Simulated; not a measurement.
Input for the program (plane-wave DFT, PAW):

```yaml
crystal:
  lattice:
    - [9.2158675489, 0.0, 0.0]
    - [-4.6079337744, 7.9811754152, 0.0]
    - [0.0, 0.0, 26.122152715]
  atoms:
    - { symbol: Te, position: [0.5, 0.0, 0.3062534733] }
    - { symbol: Te, position: [0.5, 0.5, 0.3062534733] }
    - { symbol: Te, position: [0.0, 0.0, 0.3062534733] }
    - { symbol: Te, position: [0.0, 0.5, 0.3062534733] }
    - { symbol: Cd, position: [0.1666666667, 0.8333333333, 0.3422608634] }
    - { symbol: Cd, position: [0.1666666667, 0.3333333333, 0.3422608634] }
    - { symbol: Cd, position: [0.6666666667, 0.8333333333, 0.3422608634] }
    - { symbol: Cd, position: [0.6666666667, 0.3333333333, 0.3422608634] }
    - { symbol: Te, position: [0.6666666667, 0.8333333333, 0.4584481188] }
    - { symbol: Te, position: [0.6666666667, 0.3333333333, 0.4584481188] }
    - { symbol: Te, position: [0.1666666667, 0.8333333333, 0.4584481188] }
    - { symbol: Te, position: [0.1666666667, 0.3333333333, 0.4584481188] }
    - { symbol: Cd, position: [0.3333333333, 0.6666666667, 0.4777308929] }
    - { symbol: Cd, position: [0.3333333333, 0.1666666667, 0.4777308929] }
    - { symbol: Cd, position: [0.8333333333, 0.6666666667, 0.4777308929] }
    - { symbol: Cd, position: [0.8333333333, 0.1666666667, 0.4777308929] }
    - { symbol: Cl, position: [0.25, 0.25, 0.7104529073] }
    - { symbol: Si, position: [0.1887521425, 0.3393532633, 0.6450065401] }
    - { symbol: Cl, position: [0.25, 0.25, 0.5795601728] }
    - { symbol: H, position: [0.0081435495, 0.2806216971, 0.6450065401] }
    - { symbol: H, position: [0.2833319822, 0.5235761774, 0.6450065401] }
basis:
  ecutwfc: 420
kpoints:
  mp_grid: { grid: [2, 2, 1] }
hamiltonian:
  xc: pbe
  dispersion: d3bj
scf:
  occupations: { method: gaussian, width: 0.05 }
output:
  forces: true
  eigenvalues: true
  write_density: true
  write_potential: true
  elf: true
  volumetric_format: npy
relax:
  adjacent_minimum: "off"
  f_tol: 0.04
  max_steps: 100
  constraints: [{ sites: [0, 1, 2, 3, 4, 5, 6, 7] }]
efield:
  axis: 3
  dipole_correction: true
  ramp_width: 0.04
```

Run as
```bash
dft run input.yaml --threads 4 --pin off --max-ram 10240MiB --backend cpu --events-out ev --progress --plain --runs-dir out
```

Level of theory: DFT PBE+D3(BJ), scalar-relativistic, plane waves, PAW.

From the run's log, abridged (final results; tables in files aren't shown):

```
WARN: The output density's exchange-correlation potential varies sharply where the density is thin. Do not read a vacuum level from v_tot or v_xc, or from such a field of the output density. On a cell that repeats whose density bears no net charge and no dipole along the vacuum's axis use v_es (v_loc + v_h of the components); under efield.dipole_correction with no amplitude use v_es + v_field, which holds any external_charges[].barrier, or the levels of the report's work_function block, which leave it out; under a non-zero efield.amplitude the vacuum is tilted and has no level; on a cell that repeats and bears such a dipole with no correction it is tilted too, and efield.dipole_correction wi ...
SCF converged after 10 iterations
Free energy (F): -124712.595370 eV
Harris-Foulkes:  -124712.595370 eV  (|F-HF|=3.26e-9)
Internal energy: -124712.576443 eV  (E = F + TS)
E sigma→0 (E₀):  -124712.585906 eV
Entropy (-TS):   -0.018928 eV (-0.901 meV/atom)
Fermi energy:    -0.375666 eV
Dipole field:    D = 0.083674 V/Å  (p = 0.888468 e·Å, saw-weighted, corrected)
Work function:   Φ+ = 3.4817 eV   Φ− = 5.6675 eV
Levels:          The Fermi level and band energies are counted from a zero that moves with the ramp; work functions are not
--- Per-component energies (eV) ---
  E_band       = -8906.327686
  E_kinetic    = 5871.760703
  E_local      = -288982.537582  (includes V_loc(G=0)·N_el)
  E_nonlocal   = -2131.367430
  E_hartree    = 143272.293101
  E_xc         = -2691.782071
  E_vxc        = -2914.288974  (∫ρ·V_xc dr)
  E_paw        = -71797.090560  (= ΣΔE_a)
  E_vpaw       = -7358.961083  (= ΣTr[D̂ρ^β])
  E_aug_tail   = -0.003696  (compensation charges beyond the density's cutoff)
  E_efield     = 0.037171  (sawtooth field / dipole correction)
  E_vefield    = 64.468621  (∫n·V_field dr)
  E_ewald      = 91750.356739
  E_disp       = -4.242816  (pairwise vdW)
  E_smearing   = -0.018928  (= −TS)
--- Forces (eV/Å), atoms counted from 1 ---
  atom   1  Te     0.00687499    -0.00277370     0.28028018
  atom   2  Te    -0.00262536     0.01181027     0.25503798
  atom   3  Te     0.00205961    -0.01370346     0.24437704
  atom   4  Te     0.01183054    -0.01892003     0.27739158
  atom   5  Cd    -0.02157378     0.01575384    -0.26991786
  atom   6  Cd     0.00987116    -0.01031360    -0.31238116
  atom   7  Cd     0.02016720    -0.00482434    -0.21954425
  atom   8  Cd    -0.01337740     0.00739447    -0.26170854
  atom   9  Te    -0.00121882    -0.00812185    -0.00066491
  atom  10  Te     0.00157859    -0.00532533    -0.00117564
  atom  11  Te    -0.00199042    -0.00000085    -0.00180326
  atom  12  Te    -0.01202184     0.00760784     0.00720354
  atom  13  Cd     0.00592735    -0.01032234    -0.00415875
  atom  14  Cd    -0.00195593     0.00440150     0.00415691
  atom  15  Cd    -0.00123423     0.00557507    -0.00337416
  atom  16  Cd     0.00567395     0.01167018    -0.00417332
  atom  17  Cl     0.01115754    -0.00531696    -0.01416976
  atom  18  Si    -0.02720688     0.01289499     0.02792104
  atom  19  Cl    -0.00080102     0.00294591     0.00536196
  atom  20  H     -0.00066276    -0.00434784    -0.00245911
  atom  21  H      0.00953874     0.00389378    -0.00611388
--- Band table (eV) ---
  k-point 0: bands = ["-103.8898", "-103.8845", "-103.8719", "-103.8697", "-102.4248", "-102.4230", "-102.4205", "-102.4116", "-64.9863", "-64.9834", "-64.9736", "-64.9713", "-64.9389", "-64.9372", "-64.9270", "-64.9261", "-64.9144", "-64.9134", "-64.9122", "-64.9113", "-63.5229", "-63.5209", "-63.5180", "-63.5086", "-63.4661", "-63.4658", "-63.4645", "-63.4639", "-63.4623", "-63.4615", "-63.4534", "-63.4528", "-37.6821", "-37.6805", "-37.6755", "-37.6750", "-37.6739", "-37.6735", "-37.6514", "-37.6498", "-37.6136", "-37.6133", "-37.6085", "-37.6082", "-37.6073", "-37.6047", "-37.6021", "-37.5976", "-37.5945", "-37.5769", "-37.5752", "-37.5628", "-36.0737", "-36.0736", "-36.0658", "-36.0655" ...
  k-point 1: bands = ["-103.8898", "-103.8845", "-103.8719", "-103.8697", "-102.4248", "-102.4230", "-102.4205", "-102.4116", "-64.9863", "-64.9834", "-64.9736", "-64.9713", "-64.9389", "-64.9372", "-64.9270", "-64.9261", "-64.9144", "-64.9134", "-64.9122", "-64.9113", "-63.5229", "-63.5209", "-63.5180", "-63.5086", "-63.4661", "-63.4658", "-63.4645", "-63.4639", "-63.4623", "-63.4615", "-63.4534", "-63.4528", "-37.6821", "-37.6805", "-37.6754", "-37.6750", "-37.6740", "-37.6736", "-37.6514", "-37.6498", "-37.6136", "-37.6133", "-37.6085", "-37.6082", "-37.6073", "-37.6047", "-37.6021", "-37.5976", "-37.5945", "-37.5769", "-37.5752", "-37.5628", "-36.0737", "-36.0736", "-36.0658", "-36.0655" ...
  k-point 2: bands = ["-103.8898", "-103.8845", "-103.8719", "-103.8697", "-102.4248", "-102.4230", "-102.4205", "-102.4116", "-64.9863", "-64.9834", "-64.9736", "-64.9713", "-64.9389", "-64.9372", "-64.9270", "-64.9261", "-64.9144", "-64.9134", "-64.9122", "-64.9113", "-63.5229", "-63.5209", "-63.5180", "-63.5086", "-63.4661", "-63.4658", "-63.4645", "-63.4639", "-63.4623", "-63.4615", "-63.4534", "-63.4528", "-37.6821", "-37.6805", "-37.6755", "-37.6750", "-37.6740", "-37.6735", "-37.6514", "-37.6498", "-37.6136", "-37.6133", "-37.6085", "-37.6082", "-37.6073", "-37.6047", "-37.6021", "-37.5976", "-37.5945", "-37.5769", "-37.5752", "-37.5628", "-36.0737", "-36.0736", "-36.0658", "-36.0655" ...
  k-point 3: bands = ["-103.8898", "-103.8845", "-103.8719", "-103.8697", "-102.4248", "-102.4230", "-102.4205", "-102.4116", "-64.9863", "-64.9834", "-64.9736", "-64.9713", "-64.9389", "-64.9372", "-64.9270", "-64.9261", "-64.9144", "-64.9134", "-64.9122", "-64.9113", "-63.5229", "-63.5209", "-63.5180", "-63.5086", "-63.4661", "-63.4658", "-63.4645", "-63.4639", "-63.4623", "-63.4615", "-63.4534", "-63.4528", "-37.6821", "-37.6805", "-37.6755", "-37.6750", "-37.6740", "-37.6736", "-37.6514", "-37.6498", "-37.6136", "-37.6133", "-37.6085", "-37.6082", "-37.6073", "-37.6047", "-37.6021", "-37.5976", "-37.5945", "-37.5769", "-37.5752", "-37.5628", "-36.0737", "-36.0736", "-36.0658", "-36.0655" ...
--- Relaxed structure (20 steps of the walk, 19 accepted, 0 SCFs on fresh bases) ---
  F+E_penalty+E_count = -124712.59537031 eV   max|allowed force component| = 2.792e-2 eV/Å
  atoms:
    - { symbol: Te, position: [0.5, 0.0, 0.30625347] }
    - { symbol: Te, position: [0.5, 0.49999999, 0.30625347] }
    - { symbol: Te, position: [0.0, 0.0, 0.30625347] }
    - { symbol: Te, position: [0.0, 0.49999999, 0.30625347] }
    - { symbol: Cd, position: [0.16666666, 0.83333333, 0.34226086] }
    - { symbol: Cd, position: [0.16666666, 0.33333333, 0.34226086] }
    - { symbol: Cd, position: [0.66666666, 0.83333333, 0.34226086] }
    - { symbol: Cd, position: [0.6666666667, 0.33333333, 0.34226086] }
    - { symbol: Te, position: [0.67066205, 0.83579303, 0.45979759] }
    - { symbol: Te, position: [0.66426479, 0.33485076, 0.45839644] }
    - { symbol: Te, position: [0.16623120, 0.82468302, 0.45796196] }
    - { symbol: Te, position: [0.16940539, 0.32276220, 0.45729505] }
    - { symbol: Cd, position: [0.33495239, 0.65782996, 0.47375912] }
    - { symbol: Cd, position: [0.33360946, 0.15448017, 0.48183846] }
    - { symbol: Cd, position: [0.83466996, 0.66715592, 0.47998228] }
    - { symbol: Cd, position: [0.83514377, 0.17198810, 0.47532776] }
    - { symbol: Cl, position: [0.19411307, 0.36640474, 0.68336885] }
    - { symbol: Si, position: [0.20451706, 0.32041821, 0.60680009] }
    - { symbol: Cl, position: [0.29403853, 0.15459013, 0.59993726] }
    - { symbol: H, position: [0.03243040, 0.23906273, 0.58562866] }
    - { symbol: H, position: [0.32471605, 0.47969295, 0.58140176] }
```

The relaxation met its thresholds.

It took 11 min on 4 threads of Arm Neoverse V2, on a shared host, peak memory 5.7 GiB.

Spin-orbit coupling is left out, which matters for the bands of heavy elements.